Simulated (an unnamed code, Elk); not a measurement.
## What spin–orbit coupling does to the bands of CaSe

```
Ca Se
1.0
     0.00000    2.95600    2.95600
     2.95600    0.00000    2.95600
     2.95600    2.95600    0.00000
Ca Se
1 1
Cartesian
  0.0000 0.0000 0.0000
  2.9560 2.9560 2.9560
```

Atoms are numbered in the order listed.

The cell is COD entry 1010880, as deposited and not checked against the literature; nothing was relaxed. It is an old determination, and later ones may differ.

Levels of theory: DFT, PBE, all-electron APW+lo, Dirac cores, scalar-relativistic bands (Elk 11.2.3 with local patches); DFT, PBE, all-electron APW+lo, Dirac cores, scalar-relativistic bands with second-variational spin-orbit coupling (Elk 11.2.3 with local patches).

Settings: a Γ-centred 8×8×8 k mesh, Fermi–Dirac smearing of 0.0272 eV, R·Kmax = 8 on the mean sphere radius, lmax = 10, no spin polarisation; local orbitals for empty d or f shells were added to the species files; the unnamed code's LAPW agrees with Elk's plain run of this crystal within 0.15 eV in the gap (where the two part, Elk's levels and gaps are left out).

Levels between -6 and 4 eV, each run counted from its own valence-band top. Scalar levels are listed once for both spins; with the coupling every spinor state is counted. Levels near the edges of the range can cross them.

(1) At Γ (0.000, 0.000, 0.000) the scalar-relativistic levels are 0.00 (×3), 3.35, 3.71 (×3). What are they with spin–orbit coupling?

(2) At L (0.500, 0.500, 0.500) the scalar-relativistic levels are -3.28, -1.20 (×2). What are they with spin–orbit coupling?

(3) At X (0.500, 0.000, 0.500) the scalar-relativistic levels are -2.52, -0.93 (×2), 2.03. What are they with spin–orbit coupling?

(4) Without the coupling the gap is 2.03 eV, indirect from Γ to X (0.5, 0, 0.5). And with it?

Answers

(1) -0.40 (×2), 0.00 (×4), 3.22 (×2), 3.57 (×4), 3.58 (×2).

(2) -3.42 (×2), -1.42 (×2), -1.23 (×2).

(3) -2.66 (×2), -1.18 (×2), -0.95 (×2), 1.90 (×2).

(4) 1.90 eV, indirect from Γ to X (0.5, 0, 0.5).

Wall-clock times with 2 atoms in the input: unnamed code, 12 s on one thread of Arm Neoverse V1. Time covers all that its run computed. The hosts were shared, and the unnamed code was a development build.
